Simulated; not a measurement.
An 8-atom cell of ZnCd3S4 (P-43m) from a materials database at its r2SCAN geometry, run in a PAW code at 2 levels of theory. Calculated for a static, non-magnetic cell.

The r2SCAN input:
```yaml
crystal:
  lattice:
    - [5.7531711115, 0.0, 0.0]
    - [0.0, 5.7531711115, 0.0]
    - [0.0, 0.0, 5.7531711115]
  atoms:
    - { symbol: Zn, position: [0.0, 0.0, 0.0] }
    - { symbol: Cd, position: [0.0, 0.5, 0.5] }
    - { symbol: Cd, position: [0.5, 0.5, 0.0] }
    - { symbol: Cd, position: [0.5, 0.0, 0.5] }
    - { symbol: S, position: [0.7635161555, 0.7635161555, 0.2364838445] }
    - { symbol: S, position: [0.7635161555, 0.2364838445, 0.7635161555] }
    - { symbol: S, position: [0.2364838445, 0.7635161555, 0.7635161555] }
    - { symbol: S, position: [0.2364838445, 0.2364838445, 0.2364838445] }
kpoints:
  mp_grid: { grid: [4, 4, 4] }
  band_path:
    path: [[0.0, 0.0, 0.0], [0.0, 0.5, 0.0], [0.5, 0.5, 0.0], [0.5, 0.5, 0.5]]
    npoints: 1
hamiltonian:
  xc: r2scan
scf:
  occupations: { method: fixed }
  n_extra_bands: 6
output:
  forces: true
  stress: true
  eigenvalues: true
```

Main results, then, where recorded, the levels near the gap in eV from the Fermi energy (columns number the bands from 0), one row a point of the path (Γ, X, M, R):
```
Crystal: 8 atoms, lattice volume = 190.424 Å³
Symmetry: 24 space group operations
Space group: P-43m (ITA 215)
```
```
Basis set: ecut = 500 eV, 4945 PW (Γ)
Bands: 54, of which v1, the nominal top of the filled ones, is band 48 counted from 1 (47 counted from 0)
k-points: 10 of 64 (time reversal used)
Free energy (F): -31760.190721 eV
Fermi energy:    6.235909 eV
--- Forces (eV/Å), atoms counted from 1 ---
  atom   1  Zn      0.00000      0.00000      0.00000
  atom   2  Cd      0.00000      0.00000      0.00000
  atom   3  Cd      0.00000      0.00000      0.00000
  atom   4  Cd      0.00000      0.00000      0.00000
  atom   5  S       0.00100      0.00100    -0.00100
  atom   6  S       0.00100    -0.00100      0.00100
  atom   7  S     -0.00100      0.00100      0.00100
  atom   8  S     -0.00100    -0.00100    -0.00100
--- Stress (GPa, compression-positive) ---
       -0.011053       0.000000       0.000000
        0.000000      -0.011053       0.000000
        0.000000       0.000000      -0.011053
  P = ⅓ Tr σ = -0.0111 GPa (-0.111 kbar)
```
```tsv
band_44	band_45	band_46	band_47	band_48	band_49	band_50
-1.847	0.000	0.000	0.000	1.739	3.891	3.891
-1.146	-1.146	-0.881	-0.881	4.111	4.114	5.208
-0.871	-0.871	-0.860	-0.482	4.438	4.954	4.954
-0.718	-0.718	-0.567	-0.567	3.327	3.539	3.539
```

r2SCAN gives a direct gap of 1.74 eV at Γ.

**Question.** Another run on the same cell gave
```
Basis set: ecut = 420 eV, 3743 PW (Γ)
Bands: 54, of which v1, the nominal top of the filled ones, is band 48 counted from 1 (47 counted from 0)
k-points: 10 of 64 (time reversal used)
hybrid outer 1: dexx = +3.869e-2 eV, tail = 1.33e-4 eV
hybrid outer 2: dexx = +1.977e-6 eV, tail = 8.06e-8 eV, Δε = 6.59e-3 eV, ΔF = 2.11e-3 eV/Å
hybrid outer 3: dexx = +1.316e-9 eV, tail = 1.01e-9 eV, Δε = 1.51e-4 eV, ΔF = 2.61e-5 eV/Å
Free energy (F): -31709.898592 eV
Fermi energy:    5.841464 eV
--- Forces (eV/Å), atoms counted from 1 ---
  atom   1  Zn      0.00000      0.00000      0.00000
  atom   2  Cd      0.00000      0.00000      0.00000
  atom   3  Cd      0.00000      0.00000      0.00000
  atom   4  Cd      0.00000      0.00000      0.00000
  atom   5  S     -0.06726    -0.06726      0.06726
  atom   6  S     -0.06726      0.06726    -0.06726
  atom   7  S       0.06726    -0.06726    -0.06726
  atom   8  S       0.06726      0.06726      0.06726
--- Stress (GPa, compression-positive) ---
        0.486671       0.000000       0.000000
        0.000000       0.486671       0.000000
        0.000000       0.000000       0.486671
  P = ⅓ Tr σ = 0.4867 GPa (4.867 kbar)
```
```tsv
band_44	band_45	band_46	band_47	band_48	band_49	band_50
-1.925	0.000	0.000	0.000	2.331	4.506	4.506
-1.200	-1.200	-0.921	-0.921	4.778	4.783	5.891
-0.916	-0.916	-0.902	-0.495	5.151	5.689	5.689
-0.740	-0.740	-0.595	-0.595	4.006	4.189	4.189
```
Which level of theory gave it?

**Answer.** It is HSE06, judged by the exchange loop and the size of the gap (a near hybrid could fit too), on 4×4×4; the blocks that differ from the first input, but for the band path:
```yaml
hamiltonian:
  xc: hse06
```
The HSE06 gap is direct at Γ: 2.33 eV. The mean stress, +0.5 GPa, is small, and the program warns that its thresholds are loose for a hybrid's stress.

Totals of different functionals can't be compared.

The runs are scalar-relativistic, without spin-orbit coupling.

The meshes of the hybrids are coarse, so their gaps aren't converged to the digits shown.

Cost: 5 timed runs behind this (inputs of 8 atoms) took 6.6 s to 1.8 min of wall time each (median 10 s), on 4 threads of Arm Neoverse V2. Among them: r2SCAN single point, 6.6 s; r2SCAN relaxation, 18 s; HSE06 single point, 1.8 min. Launch command: `dft run input.yaml --threads 4 --pin off --max-ram 5529MiB --backend cpu --events-out ev --progress --plain --runs-dir out`. This isn't a like-for-like benchmark. The hosts were shared, so the times are rough. The program was a development build.
